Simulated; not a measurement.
# Ti2AlN: tests of the settings

Aim, for Ti2AlN: sweep the k-point mesh on the displaced cell.

Computed with an electronic-structure code (DFT PBE, scalar-relativistic, plane waves, PAW, unless a step's input says otherwise).

1 further run of the same task is left out (set aside as unsound or not needed). Runs told in other sessions of the task aren't counted.

### 1 The system as given

The structure is hexagonal, space group P6_3/mmc (No. 194). Conventional cell: a = 2.980 Å, b = 2.980 Å, c = 13.624 Å, α = 90.00°, β = 90.00°, γ = 120.00°. Ti (site symmetry 3m) has 3 N at 2.08 Å in its first shell of neighbours. Al (site symmetry -6m2) is surrounded by 6 Ti at 2.82 Å and 6 Al at 2.98 Å. Around N (site symmetry -3m) lie 6 Ti at 2.08 Å.

Structure file:

```cif
data_structure
_symmetry_space_group_name_H-M 'P6_3/mmc'
_symmetry_Int_Tables_number 194
_cell_length_a 2.9800
_cell_length_b 2.9800
_cell_length_c 13.6244
_cell_angle_alpha 90.000
_cell_angle_beta 90.000
_cell_angle_gamma 120.000
_cell_volume 104.78
loop_
_atom_site_label
_atom_site_type_symbol
_atom_site_symmetry_multiplicity
_atom_site_Wyckoff_symbol
_atom_site_fract_x
_atom_site_fract_y
_atom_site_fract_z
_atom_site_occupancy
Ti1 Ti 4 f 0.33333 0.66667 0.08584 1
Al1 Al 2 d 0.33333 0.66667 0.75000 1
N1 N 2 a 0.00000 0.00000 0.00000 1
```

The structure comes from the Materials Project (structure only); it is used as listed.

### 2 The base run, which the others are set against

Contents of input.yaml:

```yaml
crystal:
  lattice:
    - [2.9800311064, 0.0, 0.0]
    - [-1.4900155532, 2.5807826422, 0.0]
    - [0.0, 0.0, 13.62440329]
  atoms:
    - { symbol: Ti, position: [0.33333333, 0.66666667, 0.08584332] }
    - { symbol: Ti, position: [0.66666667, 0.33333333, 0.58584332] }
    - { symbol: Ti, position: [0.66666667, 0.33333333, 0.91415668] }
    - { symbol: Ti, position: [0.33333333, 0.66666667, 0.41415668] }
    - { symbol: Al, position: [0.33333333, 0.66666667, 0.75] }
    - { symbol: Al, position: [0.66666667, 0.33333333, 0.25] }
    - { symbol: "N", position: [0.0, 0.0, 0.0] }
    - { symbol: "N", position: [0.0, 0.0, 0.5] }
basis:
  ecutwfc: 420
kpoints:
  mp_grid: { grid: [12, 12, 4] }
hamiltonian:
  xc: pbe
scf:
  occupations: { method: gaussian, width: 0.1 }
output:
  forces: true
  stress: true
  eigenvalues: true
  populations: true
```

It was run beforehand and gave: -1481.3834 eV/atom at zero smearing, pressure 1.42 GPa, largest force 0.132 eV/Å, no gap on the mesh, in 7 SCF cycles and 17 s.

The runs on the displaced cell use a copy made earlier, with the atoms moved and the axes strained (about 1 %) at random, so that forces and shear stress do not vanish.

### 3 K-point mesh on the displaced cell: 1×1×1

Contents of input.yaml:

```yaml
crystal:
  lattice:
    - [2.9923263531, 0.0167916731, 0.0308241112]
    - [-1.4816211611, 2.5969013089, 0.01367227]
    - [0.1409247445, 0.1535412455, 13.3308990429]
  atoms:
    - { symbol: Ti, position: [0.317313075, 0.6387060725, 0.0851662329] }
    - { symbol: Ti, position: [0.6856939862, 0.3246882866, 0.5855513931] }
    - { symbol: Ti, position: [0.6407955682, 0.3178590657, 0.9087119403] }
    - { symbol: Ti, position: [0.3212573129, 0.6337612818, 0.4030492443] }
    - { symbol: Al, position: [0.3610327301, 0.6743360987, 0.7526049544] }
    - { symbol: Al, position: [0.660101771, 0.3163594159, 0.2558533861] }
    - { symbol: "N", position: [-0.0079661364, -0.0467981202, 0.007123191] }
    - { symbol: "N", position: [-0.0619331316, 0.0068536649, 0.4984130926] }
basis:
  ecutwfc: 420
kpoints:
  mp_grid: { grid: [1, 1, 1] }
hamiltonian:
  xc: pbe
scf:
  occupations: { method: gaussian, width: 0.1 }
output:
  forces: true
  stress: true
  eigenvalues: true
```

The run is started by

```sh
$ dft run input.yaml --threads 2 --pin off --max-ram 5120MiB --backend cpu --events-out ev --progress --plain --runs-dir out
```

Standard output, cut to the lines that bear on the results:

```text
Warning: RAYON_NUM_THREADS=2 ignored (pool sized by the plan → 2); use --threads N
[...]
Pseudopotentials: kind: paw
Pseudopotential: Ti, paw, valence charge 12, recommended cutoff 420 eV (normal), Ti.paw
Pseudopotential: Al, paw, valence charge 3, recommended cutoff 420 eV (normal), Al.paw
Pseudopotential: N, paw, valence charge 5, recommended cutoff 420 eV (normal), N.paw
Functional definition: PBE
[...]
Crystal: 8 atoms, lattice volume = 103.899 Å³
Basis set: ecut = 420 eV, 1983 PW (Γ), exchange–correlation on 48×40×180 points (8 copies of the dense FFT grid, shifted against one another)
Bands: 40, of which v1, the nominal top of the filled ones, is band 32 counted from 1 (31 counted from 0)
Symmetry: 1 space group operations
Space group: P1 (ITA 1), of the structure as read, at distance tolerance 4.7e-5 Å
k-points: 1
[...]
SCF iter   1: F=—  HF=-11850.697868 eV  |F-HF|=—  |Δ(HF+E_count)|=         —  Δρ=8.52e-2  dr2=1.17e1  ethr=1.77e-3  ⟨swp⟩=4.0  Hψ=148  notcnv=0
[...]
SCF iter  17: F=-11849.056680 eV  HF=-11849.056680 eV  |F-HF|=3.01e-8  |Δ(HF+E_count)|=   2.44e-9  Δρ=3.12e-6  dr2=3.43e-8  ethr=1.56e-10  ⟨swp⟩=12.0  Hψ=167  notcnv=0
[...]
SCF converged after 17 iterations
Free energy (F): -11849.056680 eV
[...]
E sigma→0 (E₀):  -11848.973737 eV
Entropy (-TS):   -0.165886 eV (-20.736 meV/atom)
Fermi energy:    14.854756 eV
[...]
--- Forces (eV/Å), atoms counted from 1 ---
  atom   1  Ti     0.76029833    -0.37129486   -10.07984459
  atom   2  Ti     0.76498973     0.24885714    -7.52386749
  atom   3  Ti    -0.20525726    -0.09421679     5.01722699
  atom   4  Ti     0.13323005    -0.29867716     6.83938473
  atom   5  Al    -0.17377743    -0.05099844    -0.77946923
  atom   6  Al     0.08765681    -0.04768307    -1.76259510
  atom   7  N     -0.50678434     0.55446596     5.89244455
  atom   8  N     -0.86038695     0.05956787     2.39686285
[...]
--- Stress (GPa, compression-positive) ---
       -0.293436       0.599597       0.315702
        0.599599     -11.792478      -1.202062
        0.315703      -1.202057      61.754639
  P = ⅓ Tr σ = 16.5562 GPa (165.562 kbar)
--- Band table (eV) ---
[...]
```

Run time: 2.1 s. Hardware: 2 threads of Intel Xeon at 2.50GHz (Skylake/Cascade Lake), shared host; peak memory 0.33 GiB.

Result: -1481.1217 eV/atom at zero smearing, pressure 16.56 GPa, largest force 10.115 eV/Å and a gap of 0.08 eV on the mesh.

### 4 K-point mesh on the displaced cell set to 4×4×1

input.yaml: that of step 3 with these lines changed.

```diff
@@ -17,3 +17,3 @@
 kpoints:
-  mp_grid: { grid: [1, 1, 1] }
+  mp_grid: { grid: [4, 4, 1] }
 hamiltonian:
```

The run is started by

```sh
$ dft run input.yaml --threads 2 --pin off --max-ram 5120MiB --backend cpu --events-out ev --progress --plain --runs-dir out
```

Standard output, cut to the lines that bear on the results:

```text
Warning: RAYON_NUM_THREADS=2 ignored (pool sized by the plan → 2); use --threads N
[...]
[... 5 set-up lines as earlier in the session ...]
[...]
Crystal: 8 atoms, lattice volume = 103.899 Å³
Basis set: ecut = 420 eV, 1983 PW (Γ), exchange–correlation on 48×40×180 points (8 copies of the dense FFT grid, shifted against one another)
Bands: 40, of which v1, the nominal top of the filled ones, is band 32 counted from 1 (31 counted from 0)
[... 2 set-up lines as earlier in the session ...]
k-points: 10 of 16 (time reversal used)
[...]
SCF converged after 8 iterations
Free energy (F): -11849.957053 eV
[...]
E sigma→0 (E₀):  -11849.943303 eV
Entropy (-TS):   -0.027502 eV (-3.438 meV/atom)
Fermi energy:    12.800760 eV
[...]
--- Forces (eV/Å), atoms counted from 1 ---
  atom   1  Ti     0.36025402    -0.51315515     1.15758170
  atom   2  Ti    -1.97026773     0.63736707     0.44004619
  atom   3  Ti     0.83484774    -0.30125375     1.40795001
  atom   4  Ti    -1.02685430     0.61014985     2.03495957
  atom   5  Al    -0.27933408    -0.12302270    -0.74558677
  atom   6  Al     0.04876394    -0.08539058    -1.70449338
  atom   7  N     -0.98159196     0.96685208    -1.71745920
  atom   8  N      3.01415961    -1.19152819    -0.87296481
[...]
--- Stress (GPa, compression-positive) ---
        4.613217      -3.134402      -3.934996
       -3.134402       1.963325      -2.613905
       -3.934997      -2.613905       6.319611
  P = ⅓ Tr σ = 4.2987 GPa (42.987 kbar)
--- Band table (eV; the first three rows and the last of 10) ---
[...]
```

Run time: 4.8 s. Hardware: 2 threads of Intel Xeon at 2.50GHz (Skylake/Cascade Lake), shared host; peak memory 0.37 GiB.

Result: -1481.2429 eV/atom at zero smearing, pressure 4.30 GPa, largest force 3.357 eV/Å and no gap on the mesh.

### 5 K-point mesh on the displaced cell set to 6×6×1

input.yaml: that of step 4 with these lines changed.

```diff
@@ -17,3 +17,3 @@
 kpoints:
-  mp_grid: { grid: [4, 4, 1] }
+  mp_grid: { grid: [6, 6, 1] }
 hamiltonian:
```

The run is started by

```sh
$ dft run input.yaml --threads 2 --pin off --max-ram 5120MiB --backend cpu --events-out ev --progress --plain --runs-dir out
```

Standard output, cut to the lines that bear on the results:

```text
Warning: RAYON_NUM_THREADS=2 ignored (pool sized by the plan → 2); use --threads N
[...]
[... 5 set-up lines as earlier in the session ...]
[...]
Crystal: 8 atoms, lattice volume = 103.899 Å³
Basis set: ecut = 420 eV, 1983 PW (Γ), exchange–correlation on 48×40×180 points (8 copies of the dense FFT grid, shifted against one another)
Bands: 40, of which v1, the nominal top of the filled ones, is band 32 counted from 1 (31 counted from 0)
[... 2 set-up lines as earlier in the session ...]
k-points: 20 of 36 (time reversal used)
[...]
SCF converged after 8 iterations
Free energy (F): -11850.042058 eV
[...]
E sigma→0 (E₀):  -11850.031628 eV
Entropy (-TS):   -0.020860 eV (-2.607 meV/atom)
Fermi energy:    12.881117 eV
[...]
--- Forces (eV/Å), atoms counted from 1 ---
  atom   1  Ti     0.46309825    -0.53308498     0.76815410
  atom   2  Ti    -1.92483776     0.70941502     0.17778295
  atom   3  Ti     0.81081244    -0.30837125     1.73934767
  atom   4  Ti    -1.11203238     0.61333887     2.31966746
  atom   5  Al    -0.28801679    -0.13387954    -0.77533113
  atom   6  Al     0.06220037    -0.07709730    -1.75259813
  atom   7  N     -1.02903276     0.99077762    -1.64240547
  atom   8  N      3.01778828    -1.26108104    -0.83458861
[...]
--- Stress (GPa, compression-positive) ---
        4.536876      -2.843664      -3.722449
       -2.843664       1.589758      -2.505163
       -3.722449      -2.505163       7.762446
  P = ⅓ Tr σ = 4.6297 GPa (46.297 kbar)
--- Band table (eV; the first three rows and the last of 20) ---
[...]
```

Wall time 7.9 s (2 threads of Intel Xeon at 2.50GHz (Skylake/Cascade Lake), shared host); peak memory 0.4 GiB.

Read-out: -1481.2540 eV/atom at zero smearing, pressure 4.63 GPa, largest force 3.375 eV/Å and no gap on the mesh.

### 6 K-point mesh on the displaced cell set to 6×6×2

input.yaml: that of step 5 with these lines changed.

```diff
@@ -17,3 +17,3 @@
 kpoints:
-  mp_grid: { grid: [6, 6, 1] }
+  mp_grid: { grid: [6, 6, 2] }
 hamiltonian:
```

The run is started by

```sh
$ dft run input.yaml --threads 2 --pin off --max-ram 5120MiB --backend cpu --events-out ev --progress --plain --runs-dir out
```

Standard output, cut to the lines that bear on the results:

```text
Warning: RAYON_NUM_THREADS=2 ignored (pool sized by the plan → 2); use --threads N
[...]
[... 5 set-up lines as earlier in the session ...]
[...]
Crystal: 8 atoms, lattice volume = 103.899 Å³
Basis set: ecut = 420 eV, 1983 PW (Γ), exchange–correlation on 48×40×180 points (8 copies of the dense FFT grid, shifted against one another)
Bands: 40, of which v1, the nominal top of the filled ones, is band 32 counted from 1 (31 counted from 0)
[... 2 set-up lines as earlier in the session ...]
k-points: 40 of 72 (time reversal used)
[...]
SCF converged after 8 iterations
Free energy (F): -11849.992075 eV
[...]
E sigma→0 (E₀):  -11849.980853 eV
Entropy (-TS):   -0.022444 eV (-2.805 meV/atom)
Fermi energy:    12.920751 eV
[...]
--- Forces (eV/Å), atoms counted from 1 ---
  atom   1  Ti     0.41488516    -0.49849748     0.68097334
  atom   2  Ti    -1.85504264     0.70613121     0.10245993
  atom   3  Ti     0.80549718    -0.31370342     1.77094959
  atom   4  Ti    -1.10005947     0.59720198     2.36701588
  atom   5  Al    -0.29195412    -0.12864790    -0.76056824
  atom   6  Al     0.06454710    -0.08110275    -1.76497991
  atom   7  N     -0.99536325     0.96824454    -1.59969458
  atom   8  N      2.95747067    -1.24961063    -0.79613355
[...]
--- Stress (GPa, compression-positive) ---
        4.541273      -2.913905      -3.620276
       -2.913905       1.598974      -2.393147
       -3.620276      -2.393147       8.002304
  P = ⅓ Tr σ = 4.7142 GPa (47.142 kbar)
--- Band table (eV; the first three rows and the last of 40) ---
[...]
```

It took 13 s on 2 threads of Intel Xeon at 2.50GHz (Skylake/Cascade Lake), shared host; peak memory 0.44 GiB.

Result: -1481.2476 eV/atom at zero smearing, pressure 4.71 GPa, largest force 3.308 eV/Å and no gap on the mesh.

### 7 K-point mesh on the displaced cell set to 8×8×2

input.yaml: that of step 6 with these lines changed.

```diff
@@ -17,3 +17,3 @@
 kpoints:
-  mp_grid: { grid: [6, 6, 2] }
+  mp_grid: { grid: [8, 8, 2] }
 hamiltonian:
```

The run is started by

```sh
$ dft run input.yaml --threads 2 --pin off --max-ram 5120MiB --backend cpu --events-out ev --progress --plain --runs-dir out
```

Standard output, cut to the lines that bear on the results:

```text
Warning: RAYON_NUM_THREADS=2 ignored (pool sized by the plan → 2); use --threads N
[...]
[... 5 set-up lines as earlier in the session ...]
[...]
Crystal: 8 atoms, lattice volume = 103.899 Å³
Basis set: ecut = 420 eV, 1983 PW (Γ), exchange–correlation on 48×40×180 points (8 copies of the dense FFT grid, shifted against one another)
Bands: 40, of which v1, the nominal top of the filled ones, is band 32 counted from 1 (31 counted from 0)
[... 2 set-up lines as earlier in the session ...]
k-points: 68 of 128 (time reversal used)
[...]
SCF converged after 8 iterations
Free energy (F): -11850.048150 eV
[...]
E sigma→0 (E₀):  -11850.038650 eV
Entropy (-TS):   -0.019002 eV (-2.375 meV/atom)
Fermi energy:    12.901875 eV
[...]
--- Forces (eV/Å), atoms counted from 1 ---
  atom   1  Ti     0.38857588    -0.48343937     0.80894010
  atom   2  Ti    -1.91028360     0.67423116     0.09071672
  atom   3  Ti     0.82648422    -0.31777851     1.60897727
  atom   4  Ti    -1.11893515     0.60409075     2.39742475
  atom   5  Al    -0.29245984    -0.12180677    -0.74701343
  atom   6  Al     0.05645158    -0.08824702    -1.81957324
  atom   7  N     -0.99048972     0.96221871    -1.56956280
  atom   8  N      3.04062521    -1.22924689    -0.76987349
[...]
--- Stress (GPa, compression-positive) ---
        4.247179      -2.920453      -3.764130
       -2.920453       1.419689      -2.538479
       -3.764130      -2.538479       8.047873
  P = ⅓ Tr σ = 4.5716 GPa (45.716 kbar)
--- Band table (eV; the first three rows and the last of 68) ---
[...]
```

Wall time 25 s (2 threads of Intel Xeon at 2.50GHz (Skylake/Cascade Lake), shared host); peak memory 0.51 GiB.

Result: -1481.2548 eV/atom at zero smearing, pressure 4.57 GPa, largest force 3.369 eV/Å and no gap on the mesh.

### 8 The sweep of the k-point mesh on the displaced cell side by side

ΔE: energy per atom at zero smearing, less that of the run at 12×12×2. Pressure is positive in compression.

```
   mesh  ΔE (meV/atom)  pressure (GPa)  largest change of a force component (eV/Å)  gap on the mesh (eV)  irreducible points  SCF cycles  CPU time
  1×1×1            131           16.56                                      10.856                 0.079                   1          17     3.5 s
  4×4×1           9.95            4.30                                       0.382                  none                  10           8     8.7 s
  6×6×1          -1.09            4.63                                       0.088                  none                  20           8      15 s
  6×6×2           5.25            4.71                                       0.120                  none                  40           8      24 s
  8×8×2          -1.97            4.57                                       0.043                  none                  68           8      47 s
12×12×2           0.00            4.60                                       0.000                  none                 148           8      97 s
```

The times were taken beside other jobs on the same host; read them as orders of magnitude.

### 9 What came out

| quantity | value |
| --- | --- |
| k-point mesh on the displaced cell: within 10 and 1 meV/atom of 12×12×2 from | 4×4×1; none of the others |

The energy still moves by 1.97 meV/atom between the last two values of the k-point mesh on the displaced cell, so 1 meV/atom is not shown to be reached. The gaps on the coarsest meshes are artefacts of sampling: the crystal is a metal on the dense ones. The error changes sign along the series, since a k mesh isn't variational, and a metal needs dense meshes to resolve its Fermi surface. Forces come within 0.01 eV/Å only at the reference itself.
